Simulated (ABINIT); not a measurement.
Runs of ABINIT 10.8.3 (patched build) on SnAs. Symmetry: Fm-3m, No. 225, cubic system. The conventional cell has a = 5.681 Å, b = 5.681 Å, c = 5.681 Å, α = 90.00°, β = 90.00°, γ = 90.00°. Around Sn (site symmetry m-3m) lie 6 As at 2.84 Å. As (site symmetry m-3m) is surrounded by 6 Sn at 2.84 Å. 

| task | level | potentials or basis | k mesh | dispersion computed by | mesh quality | gap on the mesh (eV) | V0 of scaled cells (Å³/atom) | B0 (GPa) |
| --- | --- | --- | --- | --- | --- | --- | --- | --- |
| equation of state | PBE+D3(BJ) | JTH PAW PBE v2.0 | 8 × 8 × 8 | - | not flagged | - | (a) | 70 |
| single point | LDA | JTH PAW LDA v2.0 | 6 × 6 × 6 | - | not flagged | none | - | - |
| equation of state | RPBE+D4 | JTH PAW PBE v2.0 | 8 × 8 × 8 | dftd4 4.3.1 | not flagged | - | 23.08 | 73 |
| equation of state | revPBE+D3(BJ) | JTH PAW PBE v2.0 | 8 × 8 × 8 | - | not flagged | - | (b) | 73 |
| equation of state | PBE+D2 | JTH PAW PBE v2.0 | 8 × 8 × 8 | - | not flagged | - | 22.98 | 76 |
| single point | LDA | JTH PAW LDA v2.0 | 5 × 5 × 5 | - | coarse | none | - | - |

Alike in all rows: no spin polarisation; cell as given; cutoff (eV) 408; smearing fermi-dirac 0.05 eV.

**Question.** Estimate the missing entries.

**Answer.** (a) 23.51; (b) 23.04.

Caveats: some runs use coarse meshes; pressures at fixed basis lie under the slope of the energies (some runs); the PAW data sets were made with another functional, which shifts forces and pressure a little (some runs).

A k mesh can miss the band edges, and the runs leave out spin-orbit coupling on As, Sn.

A gap of «none» marks a metal or a gap under the smearing width.

Wall times with 2 atoms in the input: LDA single point (2 runs), 7.8 to 11 s each; PBE+D3(BJ) equation of state, 94 s; revPBE+D3(BJ) equation of state, 1.9 min; PBE+D2 equation of state, 2 min; RPBE+D4 equation of state, 2.4 min. They ran on one thread of Arm Neoverse V1 or Arm Neoverse V2. This isn't a like-for-like benchmark. The hosts were shared with other jobs, which can slow a run.
